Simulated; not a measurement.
**Au₂S under pressure: fit and missing row**

Au₂S, Pn-3m, a = 5.278 Å. The structure is a COD entry; whether it is the stable form wasn't checked. The program: r2SCAN, PAW, 500 eV, Γ-centred 6×6×6 mesh on 6 atoms, Gaussian smearing 0.02 eV; no spin polarisation. Cell and atoms are relaxed at each pressure, and no other structure is tried, so the rows at high pressure may lie past a change of phase.

```tsv
V (Å³/atom)	P (GPa)
18.847	40.00
20.744	20.00
22.199	10.00
23.196	4.97
23.923	2.02
24.508	0.00
?	-1.95
```

**Question.** Take V0 = 24.508 Å³/atom, fit the third-order Birch–Murnaghan form to the other rows, and predict the missing volume.

**Answer.** With the Eulerian strain f = ½[(V0/V)^(2/3) − 1] and y = P/[3f(1 + 2f)^(5/2)], the form is the line y = B0 + 1.5 B0 (B0′ − 4) f. Rows (f, y): 0.09568, 90.0; 0.05879, 85.9; 0.03410, 82.9; 0.01868, 80.9; 0.00812, 79.6. Means f = 0.04307, y = 83.860; Σ(Δf)² = 0.004912, ΣΔfΔy = 0.5848; the slope is their ratio. y = 78.73 + 119.1 f GPa, so B0 = 78.7 GPa and B0′ = 4 + 2 × (119.1)/(3 × 78.73) = 5.01. P = -1.95 GPa is met at f = -0.00874 (y = 77.69), so V = V0 (1 + 2f)^(−3/2) = 25.165 Å³/atom. The run gave 25.170 Å³/atom, so the fit is 0.005 Å³/atom too low, within twice the rms miss on the fitted rows (0.003 Å³/atom).

Spin–orbit coupling is left out, which can shift energies with elements as heavy as these.

Timing: 13 of the runs behind this (inputs of 6 atoms) needed 29 to 79 s of wall time each (median 50 s), on one thread of Intel Xeon at 2.7 GHz. For example: r2SCAN cell relaxation, 64 s. Launch command: `dft run input.yaml --threads 1 --pin off --max-ram 2560MiB --backend cpu --events-out ev --progress --plain --runs-dir out`. The hosts were shared, and the program was a development build.
